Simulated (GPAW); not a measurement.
The system is SrFeO3.

```
Sr Fe O
1.0
     3.82881    0.00000    0.00000
     0.00000    3.82881    0.00000
     0.00000    0.00000    3.82881
Sr Fe O
1 1 3
Direct
  0.00000 0.00000 0.00000
  0.50000 0.50000 0.50000
  0.50000 0.50000 0.00000
  0.50000 0.00000 0.50000
  0.00000 0.50000 0.50000
```

The cell is a database's computed one.

Program: GPAW 26.7.0. Alike in all runs: potentials or basis PAW data sets generated in the run's folder for this functional, pw; spin collinear, ferromagnetic start; cell as given; cutoff (eV) 800; smearing fermi-dirac 0.05 eV.

Order these runs on this cell by their pressure, lowest first.
A. level LDA; k mesh 5 × 5 × 5; band path GXMGRX,MR; band points 60
B. level PBEsol; k mesh 7 × 7 × 7
C. level PBEsol+U; U Fe d U = 6 eV; k mesh 5 × 5 × 5
D. level PBEsol+U; U Fe d U = 3 eV; k mesh 5 × 5 × 5
E. level PBEsol+U; U Fe d U = 2 eV; k mesh 5 × 5 × 5

A (-11.8 GPa), B (-4.0 GPa), E (0.4 GPa), D (2.5 GPa), C (7.2 GPa).

Caveats: a cell with one magnetic atom can't hold antiferromagnetic order, which such compounds often take.

Not every run made on this cell is shown here.

Wall time of the runs with 5 atoms in the input: PBEsol+U single point (3 runs), 39 to 40 s each; PBEsol single point, 68 s; LDA band structure, 2.4 min. They ran on one thread of Arm Neoverse V2. This isn't a like-for-like benchmark. The hosts were shared with other jobs, which can slow a run.
